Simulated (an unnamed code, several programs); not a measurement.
A 7-atom cell of Sr₂SnO₄ started from a crystallographic database, relaxed with r2SCAN in the unnamed code (plane waves, PAW): space group I4/mmm (No. 139), tetragonal; conventional cell a = 4.057 Å, c = 12.623 Å, 14.84 Å³ an atom. Sr is surrounded by 9 O at 2.40–2.88 Å; Sn is surrounded by 6 O at 2.03–2.06 Å; O is surrounded by 1 Sn at 2.06 Å and 5 Sr at 2.40–2.88 Å; O is surrounded by 2 Sn at 2.03 Å and 4 Sr at 2.74 Å. The cell was then scaled with its shape and fractional coordinates held, which makes it stiffer than a relaxed compression. Calculated for a static, non-magnetic cell.

```tsv
V (Å³/atom)	E (meV/atom)
13.948	25.23
14.838	0.00
15.284	5.30
15.729	20.12
```

(1) Pass a cubic E = c₀ + c₁u + c₂u² + c₃u³, with u = V − 14.950 Å³, through these points.

(2) Where is the minimum, and what bulk modulus follows?

(3) Predict the energy and the pressure at the withheld volume, 14.393 Å³.

## Answers

(1) c₀ = 0.33, c₁ = +6.084, c₂ = 27.454, c₃ = -3.4100 (meV and Å³).

(2) dE/du = 0 at u = -0.109, so V₀ = 14.84 Å³. B = V₀ d²E/dV² = 14.84 × (2c₂ + 6c₃u) = 14.84 × 57.130 = 848 meV/Å³, and 1 meV/Å³ is 0.16022 GPa: 136 GPa. A third-order Birch-Murnaghan fit to all five points gives 14.84 Å³ and 135 GPa.

(3) With u = -0.557: E ≈ 6.05 meV and P = −dE/dV ≈ +4.43 GPa. The run gives 5.96 meV and, from its stress, +4.41 GPa.

Timing: 5 of the runs behind this (r2SCAN single point; inputs of 7 atoms) took 15 to 17 s of wall time each (median 16 s), on 2 threads of Arm Neoverse V1. Launch command: `dft run input.yaml --threads 2 --pin off --max-ram 3686MiB --backend cpu --events-out ev --progress --plain --runs-dir out`. The hosts were shared, and the unnamed code was a development build.
